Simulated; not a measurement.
# PtTe₂

Computed with an electronic-structure code (plane waves, PAW, 500 eV cutoff): r²SCAN, scalar-relativistic, no spin polarisation, Γ-centred 10×10×6 mesh, 0.05 eV Gaussian smearing; PAW files: the program's generated set soft_2.

```
Te Pt
1.0
     4.04759    0.00000    0.00000
    -2.02380    3.50532    0.00000
     0.00000    0.00000    5.52837
Te Pt
2 1
Direct
  0.33333 0.66667 0.24679
  0.66667 0.33333 0.75321
  0.00000 0.00000 0.00000
```

The chain of runs began from a cell as deposited in COD, expanded in volume. Of that entry: the entry's cell lengths or inner coordinates differ somewhat from later room-temperature determinations.

Cell and atoms are those of this level's equilibrium.

The cell has space group P-3m1 (read at 0.01 Å). In it the stress is -0.04, -0.04, 0.05, 0.00, 0.00, 0.00 GPa, so the shape isn't fully relaxed, and the largest force component 0.004 eV/Å. Each change below starts from this cell, without further relaxation. Stress is in GPa, positive in compression, in the order xx, yy, zz, yz, xz, xy; energies are counted from the cell above and are free energies with the smearing's entropy, which match forces and stress in a metal.

What happens when atom 2 (Te) is moved by 0.02 Å along x?

The energy changes by 1.2 meV per cell, and the force on it along the shift is -0.120 eV/Å (−F/u = 6.01 eV/Å²). Stress: -0.03, -0.04, 0.06, -0.01, 0.30, -0.13.
```tsv
atom	Fx (eV/Å)	Fy	Fz
Te1	0.005	0.000	-0.003
Te2	-0.120	0.002	0.001
Pt3	0.116	-0.002	0.003
```
In a harmonic crystal the energy would rise by −½F·u = ½ × 6.01 × 0.02² eV = 1.2 meV, which matches.

What stress follows from an engineering strain of -1 % in yy, atoms carried along?

0.70, 1.90, 0.77, 0.32, 0.00, 0.00 GPa; the energy changes by 4.5 meV per cell.
| atom | Fx (eV/Å) | Fy | Fz |
| --- | --- | --- | --- |
| Te1 | 0.000 | 0.037 | 0.089 |
| Te2 | 0.000 | -0.037 | -0.089 |
| Pt3 | 0.000 | 0.000 | 0.000 |
The change of the stress over the strain gives a clamped-atom stiffness of about 194 GPa for this component, a secant value that lies under the elastic constant in tension and over it in compression, by several per cent for each per cent of strain.
In a harmonic crystal the energy would rise by V(½Cε² − σ₀ε), with σ₀ the stress of the unstrained cell, = 4.6 meV, which matches.

All atoms and the cell are disturbed at random:
```
CELL_PARAMETERS angstrom
3.97710 0.02103 -0.03830
-1.97034 3.50623 0.05446
-0.05231 0.05569 5.53692
ATOMIC_POSITIONS crystal
Te 0.33150 0.66420 0.25523
Te 0.65291 0.33317 0.74798
Pt 0.01559 0.00264 0.99679
```
Give the energy change, the stress and the forces.

84.6 meV per cell; stress 2.79, -0.95, -0.77, -2.00, 0.61, -0.74 GPa.
| atom | Fx (eV/Å) | Fy | Fz |
| --- | --- | --- | --- |
| Te1 | 0.501 | -0.138 | -0.377 |
| Te2 | 0.544 | 0.296 | 0.090 |
| Pt3 | -1.045 | -0.157 | 0.287 |

Scalar-relativistic only: spin–orbit splittings of the heavy atoms' levels are missing. The structure is layered, and this functional has no dispersion term, so the layers' spacing is poorly fixed, often too long, and so is what hangs on it. The relaxed cell is 7 % larger in volume than the cell of this structure in the Crystallography Open Database (24.43 Å³/atom, 1965).

Cost: 4 timed runs behind this (r2SCAN single point; inputs of 3 atoms) took 3.6 to 12 s of wall time each, on 4 threads of AMD EPYC 9R45 (Zen 5). Launch command: `dft run input.yaml --threads 4 --pin off --max-ram 7168MiB --backend cpu --events-out ev --progress --plain --runs-dir out`. The hosts were shared, so the times are rough. The program was a development build.
